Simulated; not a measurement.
Lu2Si2O7: reading a single point

```xyz
11
Lattice="3.3767 4.4119 0.0000 3.3767 -4.4119 0.0000 0.9775 0.0000 -4.6027" Properties=species:S:1:pos:R:3 pbc="T T T"
Lu    3.3767   -1.7014    0.0000
Lu    3.3767    1.7014    0.0000
Si    2.0577    0.0000   -2.7059
Si    5.6732    0.0000   -1.8968
O     0.4887    0.0000   -2.3014
O     2.8659    0.0000   -1.3090
O     4.8650    0.0000   -3.2937
O     2.3610    1.3324   -3.5901
O     5.3700    1.3324   -1.0126
O     5.3700   -1.3324   -1.0126
O     2.3610   -1.3324   -3.5901
```

The numbers come from plane-wave PAW DFT: PBE, no spin polarisation, 420 eV, 5×5×6 Γ-centred k points, fermi-dirac occupations (width 0.1 eV). Nothing was relaxed.

(1) Is it stable against the elements?

(2) Which orbitals make up the band edges?

(3) What is the band gap?

(4) Which atom feels the largest force, and which way?

(5) Is the cell too large or too small?

Origin: a database entry at a rescaled volume.

Answers

(1) -3.18 eV an atom against the elements' usual phases (free molecules for gases, crystals otherwise, with no correction for O₂ or N₂), so it is bound against them; other compounds may still compete. Relaxing would lower it.

(2) Within 0.7 eV of the edges, the states project mainly on O p (85 %) below the gap and on Lu s (46 %), Lu d (21 %) and O s (16 %) above it.

(3) The gap is 4.79 eV, direct at the points sampled.

(4) The largest is on O6 (and as large on other atoms): 0.56 eV/Å, components (0.30, 0.00, 0.47). It makes 178° with the line to a nearest neighbour, Si3 at 1.61 Å, pointing away from it.

(5) The pressure is 6.4 GPa (compression positive), so with the atoms held at these fractions the cell would first expand.

Timing: the run behind this (11 atoms in its input) took 55 s on one thread (processor not recorded). The program was a development build.
